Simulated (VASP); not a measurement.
# SnS (Fm-3m) in VASP: further runs, part 2 of 2

VASP 6.6.1.

### 3 Atomic charges, vdW-DF2

Input file INCAR:

```
PREC = Accurate
ENCUT = 520
EDIFF = 1E-6
ISMEAR = -1
SIGMA = 0.1
LREAL = False
LASPH = True
NELM = 80
ALGO = Normal
ISIF = 2
LWAVE = False
LCHARG = True
GGA = ML
LUSE_VDW = True
AGGAC = 0.0
ZAB_VDW = -1.8867
LORBIT = 11
LELF = True
LVHAR = True
NBANDS = 22
```

Input file KPOINTS:

```
Automatic mesh
0
Gamma
  6 6 6
```

Input file POSCAR:

```
SnS
1.0
    0.0000000000      2.9000000000      2.9000000000
    2.9000000000      0.0000000000      2.9000000000
    2.9000000000      2.9000000000      0.0000000000
Sn S
1 1
Direct
    0.5000000000      0.5000000000      0.5000000000
    0.0000000000      0.0000000000      0.0000000000
```

Potentials or basis: VASP PAW PBE potentials, release 64 (Sn_d, S).

The run is started by

```
$ cat potpaw_PBE.64/Sn_d/POTCAR potpaw_PBE.64/S/POTCAR > POTCAR
$ mpirun -np 1 vasp_std > vasp.out
```

OUTCAR:

```text
PREC = Accurate
   ENCUT = 520
   EDIFF = 1E-6
   ISMEAR = -1
   LREAL = False
   LASPH = True
   NELM = 80
   ISIF = 2
   GGA = ML
   LORBIT = 11

 ion  position               nearest neighbor table
   1  0.500  0.500  0.500-   2 2.90   2 2.90   2 2.90   2 2.90   2 2.90   2 2.90
   2  0.000  0.000  0.000-   1 2.90   1 2.90   1 2.90   1 2.90   1 2.90   1 2.90

  LATTYP: Found a face centered cubic cell.
 ALAT       =     5.8000000000

  Lattice vectors:

 A1 = (   0.0000000000,   2.9000000000,   2.9000000000)
 A2 = (   2.9000000000,   0.0000000000,   2.9000000000)
 A3 = (   2.9000000000,   2.9000000000,   0.0000000000)

Analysis of symmetry for initial positions (statically):
=====================================================================
 Subroutine PRICEL returns:
 Original cell was already a primitive cell.

 Routine SETGRP: Setting up the symmetry group for a
 face centered cubic supercell.

 Subroutine GETGRP returns: Found 48 space group operations
 (whereof 48 operations were pure point group operations)
 out of a pool of 48 trial point group operations.

[... 160 lines left out ...]
 fundamental gap:      0.3408105951
 Fermi energy:         6.9630482245

 k-point     1 :       0.0000    0.0000    0.0000
  band No.  band energies     occupation
      1     -15.0992      2.00000
      2     -15.0992      2.00000
      3     -15.0992      2.00000
      4     -15.0980      2.00000
      5     -15.0980      2.00000
      6      -7.3500      2.00000
[... 389 lines left out ...]
     21      22.3224      0.00000
     22      23.3994      0.00000

------------------------ aborting loop because EDIFF is reached ----------------------------------------

  FORCE on cell =-STRESS in cart. coord.  units (eV):
  Direction    XX          YY          ZZ          XY          YZ          ZX
  --------------------------------------------------------------------------------------
  -------------------------------------------------------------------------------------
  Total        2.2006658      2.2006658      2.2006658      0.0000000      0.0000000     -0.0000000
  in kB       72.2837520     72.2837520     72.2837520      0.0000000      0.0000000     -0.0000000
  external PRESSURE =      72.2837520 kB  Pullay stress =       0.0000000 kB

 VOLUME and BASIS-vectors are now :
 -----------------------------------------------------------------------------
  energy-cutoff  :      520.00
  volume of cell :       48.78
      direct lattice vectors                 reciprocal lattice vectors
     0.000000000  2.900000000  2.900000000    -0.172413793  0.172413793  0.172413793
     2.900000000  0.000000000  2.900000000     0.172413793 -0.172413793  0.172413793
     2.900000000  2.900000000  0.000000000     0.172413793  0.172413793 -0.172413793

 POSITION                                       TOTAL-FORCE (eV/Angst)
 -----------------------------------------------------------------------------------
      2.90000      2.90000      2.90000        -0.000000     -0.000000     -0.000000
      0.00000      0.00000      0.00000         0.000000      0.000000      0.000000
 -----------------------------------------------------------------------------------
    total drift:                                0.000000     -0.000000      0.000000

  FREE ENERGIE OF THE ION-ELECTRON SYSTEM (eV)
  ---------------------------------------------------
  free  energy   TOTEN  =        -3.6494623286 eV

  energy  without entropy=       -3.6459911607  energy(sigma->0) =       -3.64772674

Total vdW correction in eV:      3.1474551

 total charge

# of ion       s       p       d       tot
------------------------------------------
    1        1.427   0.647   9.998  12.073
    2        1.379   2.367   0.000   3.746
--------------------------------------------------
tot          2.806   3.014   9.998  15.819
```

OSZICAR:

```text
N       E                     dE             d eps       ncg     rms          rms(c)
DAV:   1     0.160960743699E+03    0.16096E+03   -0.93228E+03   774   0.116E+03
DAV:   2     0.138276904301E+02   -0.14713E+03   -0.13879E+03   756   0.369E+02
DAV:   3    -0.370096234823E+01   -0.17529E+02   -0.17368E+02   844   0.878E+01
DAV:   4    -0.421045624704E+01   -0.50949E+00   -0.50911E+00   846   0.152E+01
DAV:   5    -0.422119495454E+01   -0.10739E-01   -0.10738E-01   854   0.237E+00    0.543E+00
DAV:   6    -0.363704376361E+01    0.58415E+00   -0.14473E+00  1038   0.509E+00    0.370E+00
DAV:   7    -0.364787107345E+01   -0.10827E-01   -0.16431E-01   842   0.169E+00    0.245E+00
DAV:   8    -0.365079582805E+01   -0.29248E-02   -0.19584E-02   806   0.113E+00    0.637E-01
DAV:   9    -0.364932989221E+01    0.14659E-02   -0.46215E-03  1018   0.463E-01    0.598E-02
DAV:  10    -0.364945027971E+01   -0.12039E-03   -0.37890E-04   824   0.122E-01    0.302E-02
DAV:  11    -0.364946166132E+01   -0.11382E-04   -0.23614E-05   842   0.374E-02    0.462E-03
DAV:  12    -0.364946232864E+01   -0.66732E-06   -0.12628E-06   756   0.132E-02
   1 F= -.36494623E+01 E0= -.36477267E+01  d E =-.347117E-02
```

Wall time 29 s (1 thread of Intel Xeon 6975P-C (Granite Rapids), shared host); peak memory 0.38 GiB.

Results:

```
Free energy                                           : -3.6495 eV
Pressure                                              : 7.2 GPa
Band gap on the k mesh                                : 0.34 eV, direct
Valence electrons inside the program's atomic spheres : Sn 12.07; S 3.75
```

Caveat: the PAW data sets were made with another functional, which shifts forces and pressure a little; spin-orbit coupling is left out, which moves the levels of the heavy elements. A k mesh can miss the band edges.

### 4 Single point, PBE

Input file INCAR:

```
PREC = Accurate ; ENCUT = 450
EDIFF = 1E-6 ; ISMEAR = 0
SIGMA = 0.02 ; LREAL = F
LASPH = T ; NELM = 60
ALGO = Normal ; ISIF = 2
LWAVE = F ; LCHARG = T
GGA = PE ; LELF = T
LVHAR = T ; NBANDS = 17
```

Input file KPOINTS:

```
regular mesh
0
Gamma
  4 4 4
```

POSCAR is that of step 3.

Potentials or basis: VASP PAW PBE potentials, release 64 (Sn_d_GW, S_GW).

The run is started by

```
$ cat potpaw_PBE.64/Sn_d_GW/POTCAR potpaw_PBE.64/S_GW/POTCAR > POTCAR
$ mpirun -np 1 vasp_std > vasp.out
```

Wall time 11 s (1 thread of AMD EPYC 7R43 (Zen 3), shared host); peak memory 0.13 GiB.

Results (log left out):

| Item | Value |
| --- | --- |
| Free energy | -8.8205 eV |
| Pressure | -0.3 GPa |
| Band gap on the k mesh | 0.61 eV, direct |

Levels at points of the mesh, in eV from the valence-band top:
```csv
k point,band 8,band 9,band 10,band 11,band 12,band 13
"(0.00, 0.00, 0.00)",-2.64,-2.64,-2.64,4.82,4.82,4.82
"(0.50, 0.00, 0.00)",-2.43,-2.43,0.00,0.61,1.45,1.45
"(0.50, 0.50, 0.00)",-5.85,-4.01,-4.01,3.01,5.44,5.44
```

Caveat: the k mesh is coarse (spacing up to 0.47 Å⁻¹), so the values aren't converged; spin-orbit coupling is left out, which moves the levels of the heavy elements. A k mesh can miss the band edges.

### 5 Single point, PBEsol

Input file INCAR:

```
SYSTEM = SnS
  PREC = Accurate
  ENCUT = 520
  EDIFF = 1E-7
  ISMEAR = 0
  SIGMA = 0.1
  LREAL = .FALSE.
  LASPH = .TRUE.
  NELM = 80
  ALGO = Fast
  ISIF = 2
  LWAVE = .FALSE.
  LCHARG = .FALSE.
  GGA = PS
  NBANDS = 17
```

Input file KPOINTS:

```
Automatic mesh
0
G
  8 8 8
  0 0 0
```

POSCAR is that of step 4.

Potentials or basis: VASP PAW PBE potentials, release 64 (Sn_d, S).

The run is started by

```
$ cat potpaw_PBE.64/Sn_d/POTCAR potpaw_PBE.64/S/POTCAR > POTCAR
$ mpirun -np 1 vasp_std > vasp.out
```

Wall time 16 s (1 thread of Intel Xeon Platinum 8488C (Sapphire Rapids), shared host); peak memory 0.18 GiB.

Results (log left out):

```yaml
Free_energy: -9.5112 eV
Pressure: -1.8 GPa
Band_gap_on_the_k_mesh: 0.67 eV, indirect (least direct gap 0.72 eV)
```

Levels at points of the mesh, in eV from the valence-band top:
| k point | band 6 | band 7 | band 8 | band 9 | band 10 | band 11 | band 12 | band 13 | band 14 | band 15 |
| --- | --- | --- | --- | --- | --- | --- | --- | --- | --- | --- |
| (0.00, 0.00, 0.00) | -13.93 | -4.77 | -2.51 | -2.51 | -2.51 | 4.86 | 4.86 | 4.86 | 5.97 | 5.97 |
| (0.50, 0.00, 0.00) | -12.80 | -8.23 | -2.29 | -2.29 | 0.00 | 0.72 | 1.48 | 1.48 | 8.26 | 10.15 |
| (0.50, 0.50, 0.00) | -12.45 | -5.82 | -5.81 | -3.91 | -3.91 | 2.98 | 5.51 | 5.51 | 5.57 | 10.41 |

Caveat: the PAW data sets were made with another functional, which shifts forces and pressure a little; spin-orbit coupling is left out, which moves the levels of the heavy elements. A k mesh can miss the band edges.

### 6 Single point, PBEsol

Input file run.py:

```python
from ase.calculators.vasp import Vasp
from ase.dft.bandgap import bandgap
from ase.io import read

atoms = read('SnS.xyz')
calc = Vasp(
    directory='calc',
    xc='pbesol',
    pp='PBE',
    setups='materialsproject',
    prec='Accurate',
    encut=520,
    ediff=1e-06,
    ismear=0,
    sigma=0.1,
    lreal=False,
    lasph=True,
    nelm=60,
    algo='Normal',
    isif=2,
    lwave=False,
    lcharg=True,
    lelf=True,
    lvhar=True,
    kpts=[8, 8, 8],
    gamma=True,
)
atoms.calc = calc

print('energy (eV):', atoms.get_potential_energy())
print('free energy (eV):', atoms.get_potential_energy(force_consistent=True))
print('forces (eV/A):')
print(atoms.get_forces())
print('stress (eV/A^3, Voigt):', atoms.get_stress())
print('Fermi level (eV):', calc.get_fermi_level())
gap, top, bottom = bandgap(calc)
print('band gap (eV):', gap, 'from (spin, k, band)', top, 'to', bottom)
```

Input file SnS.xyz:

```xyz
2
Lattice="0.0000000000 2.9000000000 2.9000000000 2.9000000000 0.0000000000 2.9000000000 2.9000000000 2.9000000000 0.0000000000" Properties=species:S:1:pos:R:3 pbc="T T T"
Sn     2.9000000000      2.9000000000      2.9000000000
S      0.0000000000      0.0000000000      0.0000000000
```

Potentials or basis: VASP PAW PBE potentials, release 64 (Sn_d, S).

The run is started by

```
$ python run.py
```

It took 14 s on 1 thread of Intel Xeon Platinum 8488C (Sapphire Rapids), shared host; peak memory 0.17 GiB.

It converged, with:

- Free energy: -9.5112 eV
- Pressure: -1.8 GPa
- Band gap on the k mesh: 0.67 eV, indirect (least direct gap 0.72 eV)

Levels at points of the mesh, in eV from the valence-band top:
```
           k point  band 8  band 9  band 10  band 11  band 12  band 13
(0.00, 0.00, 0.00)   -2.51   -2.51    -2.51     4.86     4.86     4.86
(0.50, 0.00, 0.00)   -2.29   -2.29     0.00     0.72     1.48     1.48
(0.50, 0.50, 0.00)   -5.81   -3.91    -3.91     2.98     5.51     5.51
```

Caveat: the PAW data sets were made with another functional, which shifts forces and pressure a little; spin-orbit coupling is left out, which moves the levels of the heavy elements. A k mesh can miss the band edges.

### 7 Summary

```csv
task,level,potentials or basis,k mesh,cutoff (eV),smearing,grid for exact exchange (PRECFOCK),exchange at q = 0,other keys,mesh quality,gap on the mesh (eV),pressure (GPa)
single point,PBEsol0,"VASP PAW PBE potentials, release 64 (Sn_d, S)",4 × 4 × 4,520,fermi-dirac 0.02 eV,Normal,truncated,-,coarse,1.08,-4.0
atomic charges,vdW-DF2,"VASP PAW PBE potentials, release 64 (Sn_d, S)",6 × 6 × 6,520,fermi-dirac 0.1 eV,-,-,k = 6 × 6 × 6; NBANDS = 22,not flagged,0.34,7.2
single point,PBE,"VASP PAW PBE potentials, release 64 (Sn_d_GW, S_GW)",4 × 4 × 4,450,gaussian 0.02 eV,-,-,-,coarse,0.61,-0.3
single point,PBEsol,"VASP PAW PBE potentials, release 64 (Sn_d, S)",8 × 8 × 8,520,gaussian 0.1 eV,-,-,-,not flagged,0.67,-1.8
```

Alike in all rows: no spin polarisation; cell as given.

Caveats: some runs use coarse meshes; spin-orbit coupling is left out, which moves the levels of the heavy elements; the PAW data sets were made with another functional, which shifts forces and pressure a little (some runs).

Absolute energies hang on the potentials; compare differences alone.
